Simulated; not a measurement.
Pressure against volume: ZrIr3

```cif
data_structure
_symmetry_space_group_name_H-M 'Pm-3m'
_symmetry_Int_Tables_number 221
_cell_length_a 3.9400
_cell_length_b 3.9400
_cell_length_c 3.9400
_cell_angle_alpha 90.000
_cell_angle_beta 90.000
_cell_angle_gamma 90.000
_cell_volume 61.16
loop_
_atom_site_label
_atom_site_type_symbol
_atom_site_symmetry_multiplicity
_atom_site_Wyckoff_symbol
_atom_site_fract_x
_atom_site_fract_y
_atom_site_fract_z
_atom_site_occupancy
Zr1 Zr 1 a 0.00000 0.00000 0.00000 1
Ir1 Ir 3 c 0.00000 0.50000 0.50000 1
```

The runs use the primitive cell with vectors (3.940, 0.000, 0.000), (0.000, 3.940, 0.000), (0.000, 0.000, 3.940) Å, to which the k mesh refers.

Symmetry: Pm-3m, No. 221, cubic system. Conventional cell: a = 3.940 Å, b = 3.940 Å, c = 3.940 Å, α = 90.00°, β = 90.00°, γ = 90.00°. Zr (site symmetry m-3m) is surrounded by 12 Ir at 2.79 Å. Around Ir (site symmetry 4/mmm) lie 4 Zr at 2.79 Å and 8 Ir at 2.79 Å.

The geometry is COD entry 1523584, unchecked; take it as a test cell.

Spin polarisation is left out, and whether a magnetic state lies lower isn't shown here.

No spin–orbit coupling, which matters for the heavy atoms here.

Methods: DFT, LDA, all-electron LAPW, scalar-relativistic; DFT, LDA, PAW with the program's default frozen-core files, scalar-relativistic.

For LAPW: a Γ-centred 9×9×9 k mesh, Fermi–Dirac smearing of 0.03 eV, basis error target 1 meV/atom, no spin polarisation. PAW takes a cutoff of 420 eV at this cell (files made with PBE, cores remade for this functional). The runs share mesh, smearing and spin set-up. Plane-wave (PAW) pressures include the program's estimate of the Pulay term.

The cell above is scaled evenly, with fractional coordinates and shape held.

```
V/V(cell)  V (Å³/atom)  P, LAPW (GPa)  P, PAW (GPa)
   0.9400       14.373          13.48         13.47
   0.9600       14.679           5.96          5.94
   0.9800       14.985          -0.74         -0.76
   0.9900       15.138          -3.81         -3.83
   1.0000       15.291          -6.70         -6.72
   1.0100       15.444          -9.43         -9.45
   1.0200       15.597         -12.00        -12.02
   1.0400       15.902         -16.71        -16.73
   1.0600       16.208         -20.89        -20.91
```

What do Birch–Murnaghan fits to the pressures give?

LAPW: V0 = 14.95 Å³/atom, B0 = 313 GPa, B0′ = 4.7; PAW: V0 = 14.95 Å³/atom, B0 = 313 GPa, B0′ = 4.8.

PAW's V0 lies -0.01 % from the all-electron value and its B0 0.1 %. Symmetry fixes shape and coordinates here, so this is the relaxed modulus.

Time and hardware: 18 timed runs behind this (inputs of 4 atoms) needed 5.3 s to 2.8 min of wall time each (median 60 s), on one thread of Arm Neoverse V2 or Intel Xeon Platinum 8259CL (Skylake/Cascade Lake). Launch command: `dft run input.yaml --threads 1 --pin off --max-ram 4096MiB --backend cpu --events-out ev --progress --plain --runs-dir out`. The hosts were shared, so the times are rough. The program was a development build.
